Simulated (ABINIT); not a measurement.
Runs of ABINIT 10.8.3 (patched build) on Mn3Si. It takes space group Fm-3m (No. 225, cubic). The conventional cell has a = 5.722 Å, b = 5.722 Å, c = 5.722 Å, α = 90.00°, β = 90.00°, γ = 90.00°. Around Mn (site symmetry -43m) lie 4 Mn at 2.48 Å and 4 Si at 2.48 Å. Mn (site symmetry m-3m) has 8 Mn at 2.48 Å as nearest neighbours. Si (site symmetry m-3m) has 8 Mn at 2.48 Å as nearest neighbours. 

```csv
level,potentials or basis,k mesh,cutoff (eV),fine-grid cutoff,mesh quality,gap on the mesh (eV),pressure (GPa),moment (μB)
LDA,JTH PAW LDA v2.0,6 × 6 × 6,463,925.187 eV,not flagged,none,-,(b)
PBEsol,JTH PAW PBE v2.0,3 × 3 × 3,707,1306.15 eV,coarse,none,-19.8,1.64
PBE,JTH PAW PBE v2.0,3 × 3 × 3,707,1306.15 eV,coarse,none,-12.3,1.64
LDA,JTH PAW LDA v2.0,5 × 5 × 5,463,925.187 eV,coarse,none,-,1.07
LDA,JTH PAW LDA v2.0,3 × 3 × 3,463,925.187 eV,coarse,none,-,1.64
PBEsol,JTH PAW PBE v2.0,6 × 6 × 6,707,1306.15 eV,not flagged,none,(a),1.03
```

Alike in all rows: task single point; spin collinear, ferromagnetic start; cell as given; smearing fermi-dirac 0.05 eV.

Q: Estimate the missing entries.

A: (a) -15.1; (b) 1.05.

Caveats: some runs use coarse meshes; so large a pressure means that the cell lies far from this level's equilibrium, or that cutoff or potentials fall short (some runs); the potentials were made for another functional, which shifts forces and pressure (some runs).

A gap of «none» marks a metal or a gap under the smearing width.

Wall time of the runs with 4 atoms in the input: PBE single point, 68 s; LDA single point (3 runs), 30 s to 3.2 min each; PBEsol single point (2 runs), 2 to 12 min each. They ran on one thread of Arm Neoverse V1. Launch command: `abinit run.abi > log 2>&1`. This isn't a like-for-like benchmark. The hosts were shared with other jobs.
